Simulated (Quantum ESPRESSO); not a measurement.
The system is RbAu.

```
CELL_PARAMETERS angstrom
4.09800 0.00000 0.00000
0.00000 4.09800 0.00000
0.00000 0.00000 4.09800
ATOMIC_POSITIONS crystal
Au 0.00046 0.00091 0.99898
Rb 0.49889 0.50200 0.49060
```

The cell isn't the ideal one: atoms moved at random, drawn with an rms of 0.05 Å.

Below is the output of Quantum ESPRESSO 7.5 for this cell. Logs are shortened: lines on timing, memory, paths and dates and some standing lists are left out, and cuts for length are marked.

```text
This program is part of the open-source Quantum ESPRESSO suite
     for quantum simulation of materials; please cite
[... 6 lines left out ...]
     --------------------
     sticks:   dense  smooth     PW     G-vecs:    dense   smooth      PW
     Sum        1137    1137    333                29039    29039    4553

     Using Slab Decomposition

     bravais-lattice index     =            0
     lattice parameter (alat)  =       7.7441  a.u.
     unit-cell volume          =     464.4217 (a.u.)^3
     number of atoms/cell      =            2
     number of atomic types    =            2
     number of electrons       =        28.00
     number of Kohn-Sham states=           21
     kinetic-energy cutoff     =      60.0000  Ry
     charge density cutoff     =     240.0000  Ry
     scf convergence threshold =      4.0E-10
     mixing beta               =       0.5000
     number of iterations used =            8  plain     mixing
     Exchange-correlation= PBE
                           (   1   4   3   4   0   0   0)

     celldm(1)=   7.744098  celldm(2)=   0.000000  celldm(3)=   0.000000
     celldm(4)=   0.000000  celldm(5)=   0.000000  celldm(6)=   0.000000

     crystal axes: (cart. coord. in units of alat)
               a(1) = (   1.000000   0.000000   0.000000 )
               a(2) = (   0.000000   1.000000   0.000000 )
               a(3) = (   0.000000   0.000000   1.000000 )

     reciprocal axes: (cart. coord. in units 2 pi/alat)
               b(1) = (  1.000000  0.000000  0.000000 )
               b(2) = (  0.000000  1.000000  0.000000 )
               b(3) = (  0.000000  0.000000  1.000000 )

     PseudoPot. # 1 for Au read from file:
     Au_ONCV_PBE-1.0.oncvpsp.upf
     Pseudo is Norm-conserving, Zval = 19.0
     Generated using ONCVPSP code by D. R. Hamann
     Using radial grid of 1278 points,  8 beta functions with:
                l(1) =   0
                l(2) =   0
                l(3) =   1
                l(4) =   1
                l(5) =   2
                l(6) =   2
                l(7) =   3
                l(8) =   3

     PseudoPot. # 2 for Rb read from file:
     Rb_ONCV_PBE-1.0.oncvpsp.upf
     Pseudo is Norm-conserving, Zval =  9.0
     Generated using ONCVPSP code by D. R. Hamann
     Using radial grid of 2308 points,  6 beta functions with:
                l(1) =   0
                l(2) =   0
                l(3) =   1
                l(4) =   1
                l(5) =   2
                l(6) =   2

     atomic species   valence    mass     pseudopotential
     Au               19.00   196.96660     Au( 1.00)
     Rb                9.00    85.46780     Rb( 1.00)

     No symmetry found

   Cartesian axes

     site n.     atom                  positions (alat units)
         1        Au     tau(   1) = (   0.0004550   0.0009110  -0.0010160  )
         2        Rb     tau(   2) = (   0.4988870   0.5020040   0.4906010  )

     number of k points=   172  Fermi-Dirac smearing, width (Ry)=  0.0037

     Number of k-points >= 100: set verbosity='high' to print them.

     Dense  grid:    29039 G-vectors     FFT dimensions: (  40,  40,  40)

     Initial potential from superposition of free atoms

     starting charge      27.9751, renormalised to      28.0000
     Starting wfcs are   15 randomized atomic wfcs +    6 random wfcs

     Self-consistent Calculation

     iteration #  1     ecut=    60.00 Ry     beta= 0.50
     Davidson diagonalization with overlap
     ethr =  1.00E-02,  avg # of iterations =  5.2

     Threshold (ethr) on eigenvalues was too large:
     Diagonalizing with lowered threshold

     Davidson diagonalization with overlap
     ethr =  3.86E-04,  avg # of iterations =  2.0

     total energy              =    -323.60165734 Ry
     estimated scf accuracy    <       0.10421218 Ry

     iteration #  2     ecut=    60.00 Ry     beta= 0.50
     Davidson diagonalization with overlap
     ethr =  3.72E-04,  avg # of iterations =  3.7

     total energy              =    -323.63003444 Ry
     estimated scf accuracy    <       0.02592953 Ry

     iteration #  3     ecut=    60.00 Ry     beta= 0.50
     Davidson diagonalization with overlap
     ethr =  9.26E-05,  avg # of iterations =  2.9

     total energy              =    -323.63504171 Ry
     estimated scf accuracy    <       0.00099253 Ry
[... 26 lines left out ...]
     total energy              =    -323.63521728 Ry
     estimated scf accuracy    <          8.8E-09 Ry

     iteration #  8     ecut=    60.00 Ry     beta= 0.50
     Davidson diagonalization with overlap
     ethr =  3.13E-11,  avg # of iterations =  2.3

     total energy              =    -323.63521728 Ry
     estimated scf accuracy    <          7.6E-09 Ry

     iteration #  9     ecut=    60.00 Ry     beta= 0.50
     Davidson diagonalization with overlap
     ethr =  2.70E-11,  avg # of iterations =  2.0

     End of self-consistent calculation

     Number of k-points >= 100: set verbosity='high' to print the bands.

     the Fermi energy is     7.3143 ev

!    total energy              =    -323.63521728 Ry
     estimated scf accuracy    <          2.7E-10 Ry
     smearing contrib. (-TS)   =      -0.00000006 Ry
     internal energy E=F+TS    =    -323.63521723 Ry

     The total energy is F=E-TS. E is the sum of the following terms:
     one-electron contribution =    -193.70274616 Ry
     hartree contribution      =     100.23020921 Ry
     xc contribution           =     -32.81307147 Ry
     ewald contribution        =    -197.34960881 Ry

     convergence has been achieved in   9 iterations

     Forces acting on atoms (cartesian axes, Ry/au):

     atom    1 type  1   force =    -0.00027933    0.00019464   -0.00148854
     atom    2 type  2   force =     0.00027933   -0.00019464    0.00148854

     Total force =     0.002159     Total SCF correction =     0.000024

     Computing stress (Cartesian axis) and pressure

          total   stress  (Ry/bohr**3)                   (kbar)     P=        9.46
   0.00006442  -0.00000002   0.00000015            9.48       -0.00        0.02
  -0.00000002   0.00006442  -0.00000010           -0.00        9.48       -0.02
   0.00000015  -0.00000010   0.00006411            0.02       -0.02        9.43

=------------------------------------------------------------------------------=
   JOB DONE.
=------------------------------------------------------------------------------=
```

**Question.** Write the input and the command behind it.

**Answer.** Single point with PBE, no spin polarisation. The files as run (others can give the same):

pw.in
```
&CONTROL
  calculation = 'scf'
  prefix = 'pwscf'
  outdir = './tmp'
  pseudo_dir = './pseudo'
  tprnfor = .true.
  tstress = .true.
  disk_io = 'nowf'
/
&SYSTEM
  ibrav = 0
  nat = 2
  ntyp = 2
  ecutwfc = 60
  nbnd = 21
  occupations = 'smearing'
  smearing = 'fd'
  degauss = 0.00367493
/
&ELECTRONS
  conv_thr = 4d-10
  electron_maxstep = 120
  mixing_beta = 0.5
/
ATOMIC_SPECIES
Au   196.9666 Au_ONCV_PBE-1.0.oncvpsp.upf
Rb    85.4678 Rb_ONCV_PBE-1.0.oncvpsp.upf
CELL_PARAMETERS angstrom
   4.0980000000    0.0000000000    0.0000000000
   0.0000000000    4.0980000000    0.0000000000
   0.0000000000    0.0000000000    4.0980000000
ATOMIC_POSITIONS crystal
Au     0.0004550000    0.0009110000   -0.0010160000
Rb     0.4988870000    0.5020040000    0.4906010000
K_POINTS automatic
7 7 7 0 0 0
```

Potentials or basis: SSSP 1.3 efficiency PBE.
The run is started by
```bash
$ OMP_NUM_THREADS=1 pw.x -in pw.in > pw.out
```

Caveat: spin-orbit coupling is left out, which moves the levels of the heavy elements; an odd mesh through Γ misses points on the zone boundary, where band edges often lie.

Timing: the PBE single point behind this (2 atoms in its input) took 3 min on one thread of Arm Neoverse V1. The host was shared with other jobs.
